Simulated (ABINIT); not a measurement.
Runs of ABINIT 10.8.3 (patched build) on PbO (Litharge). It takes space group P4/nmm (No. 129, tetragonal). The conventional cell has a = 3.990 Å, b = 3.990 Å, c = 5.010 Å, α = 90.00°, β = 90.00°, γ = 90.00°. Around Pb (site symmetry 4mm) lie 4 O at 2.33 Å. O (site symmetry -4m2) has 4 Pb at 2.33 Å as nearest neighbours. 

| task | level | spin | cell | k mesh | cell freedom (optcell) | cutoff smearing ecutsm (Ha) | optimiser (ionmov) | force stop (Ha/bohr) | gap on the mesh (eV) | pressure (GPa) | relaxed volume (Å³/atom) | largest force (eV/Å) |
| --- | --- | --- | --- | --- | --- | --- | --- | --- | --- | --- | --- | --- |
| band structure | PBEsol | SOC, no magnetisation | as given | 6 × 6 × 5 | - | - | - | - | 1.08 | -0.9 | - | 0.25 |
| relaxation of cell and atoms | PBE+D3(BJ) | off | relaxed | 5 × 5 × 4 | 2 | 0.5 | 2 | 0.0002 | (a) | 0.0 | (b) | - |
| relaxation of cell and atoms | PBE+D3 | off | relaxed | 5 × 5 × 4 | 2 | 0.5 | 2 | 0.0002 | (c) | 0.0 | 20.97 | - |
| band structure | PBEsol | off | as given | 6 × 6 × 5 | - | - | - | - | 1.11 | -0.8 | - | 0.27 |

Alike in all rows: potentials or basis JTH PAW PBE v2.0; cutoff (eV) 626; smearing fermi-dirac 0.05 eV.

Q: Estimate the missing entries.

A: (a) 1.74; (b) 20.34; (c) 1.85.

Caveats: spin-orbit coupling is left out, which as a rule narrows the gap of such compounds by several tenths of an eV (some runs); the PAW data sets were made with another functional, which shifts forces and pressure a little (some runs); an odd mesh through Γ misses points on the zone boundary, where band edges often lie (some runs).

A k mesh can miss the band edges, and rows without SOC leave out spin-orbit coupling on Pb.

Wall times with 4 atoms in the input: PBEsol band structure, 5.1 min; PBE+D3(BJ) cell relaxation, 7.3 min; PBE+D3 cell relaxation, 14 min; PBEsol band structure with spin-orbit coupling, 34 min. They ran on one thread of AMD EPYC 7R43 (Zen 3) or Arm Neoverse V1. Launch command: `abinit run.abi > log 2>&1`. This isn't a like-for-like benchmark. The hosts were shared, so the times are rough.
